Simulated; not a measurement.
Will it converge? Cu

Cu is taken as a measured crystal structure (space group Fm-3m), 1 atom in the cell. The computed pressure is over 10 GPa in size, so the cell is far from the computed equilibrium volume. Source: COD entry 9013023; the sample's temperature and pressure aren't taken into account, and it need not be the stable phase.

```
CELL_PARAMETERS angstrom
0.00000 1.84600 1.84600
1.84600 0.00000 1.84600
1.84600 1.84600 0.00000
ATOMIC_POSITIONS crystal
Cu 0.00000 0.00000 0.00000
```

Numbers behind element symbols give the atom's place in this list.

Method: development build ahead of 0.2.0, DFT, r2SCAN, PAW, plane waves, scalar-relativistic.

| Setting | Value |
| --- | --- |
| Plane-wave cutoff | 500 eV |
| k-point mesh | 14×14×14 (Γ-centred) |
| Occupations | Gaussian smearing, 0.1 eV |
| Spin | off |

The starting density is a sum of atomic densities corrected by a trained network, so it is already close to self-consistency.

Default run: converged in 6 iterations, with no gap on the k-mesh. The search for lower states is off, and runs that name a mixer don't switch to direct minimisation.

Question: Outcome with Anderson, β 0.2, history 8, no preconditioner (limit 100 iterations)?

Answer: Converged in 8 iterations: the same free energy.

Question: Outcome with fixed occupations (limit 100 iterations)?

Answer: Input refused. inconsistent input (scf.occupations.method, magnetization): a σ = 0 step fill (method: fixed, or a smearing width below the step floor) cannot realise an odd electron count (19) without a locked total moment — the per-k integer fill puts the same N_el/2 bands in each spin channel; [...]

Question: What happens with one k-point (Gamma), no switch to direct minimisation (limit 100 iterations)?

Answer: Converged in 6 iterations: free energy shifted by -9958 meV/atom, pressure -89.6 GPa against -12.2.

Question: Rank these settings by the iterations they needed, fewest first.
A. Anderson, β 0.2, history 8, no preconditioner
B. iteration limit 8
C. Broyden, β 0.5, preconditioner LDOS

Answer: B (6), C (7), A (8).

Run times: 5 of the runs behind this took 0.4 to 1.2 s of wall time each (median 1.1 s), on 2 threads of Arm Neoverse V2. Launch command: `dft run input.yaml --threads 2 --pin off --max-ram 5120MiB --backend cpu --events-out ev --progress --plain --runs-dir out`. The hosts were shared, so the times are rough.
